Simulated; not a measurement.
The system is TlBi2.

```xyz
3
Lattice="5.7087 0.0000 0.0000 -2.8543 4.9438 0.0000 0.0000 0.0000 3.3938" Properties=species:S:1:pos:R:3 pbc="T T T"
Bi    0.0000    3.2959    1.6969
Bi    2.8543    1.6479    1.6969
Tl    0.0000    0.0000    0.0000
```

The cell is a database's computed one.

Base run:

- Program: an electronic-structure code
- Functional: revPBE
- Potentials or basis: built-in PAW
- Cutoff: 420 eV (not typed: the program's choice for these potentials)
- k mesh: 6 × 6 × 8
- Occupations: fermi-dirac, width 0.05 eV
- Spin: no spin polarisation

Its results: band gap on the k mesh none (metal or under the smearing width); pressure 1.9 GPa.

After a change of settings the same cell gave: band gap on the k mesh none (metal or under the smearing width); pressure 0.1 GPa. Which change was it?
A. functional from revPBE to BLYP
B. functional from revPBE to RPBE
C. functional from revPBE to r2SCAN; cutoff from 420 eV (not typed: the program's choice for these potentials) to 500 eV (not typed: the program's choice for these potentials)

C.

Caveats: spin-orbit coupling is left out, which moves the levels of the heavy elements; the PAW data sets come from PBE, with cores solved anew for the run's functional, which leaves a small shift of forces and pressure.

Time and hardware: 5 timed runs behind this (inputs of 3 atoms) needed 11 to 38 s of wall time each (median 15 s), on 1 to 2 threads of Intel Xeon at 2.3 GHz or Intel Xeon at 2.5 GHz (Skylake/Cascade Lake). Among them: PBE single point, 11 s on 2 threads; r2SCAN band structure, 38 s on 2 threads. This isn't a like-for-like benchmark. The hosts were shared, so the times are rough. The program was a development build.
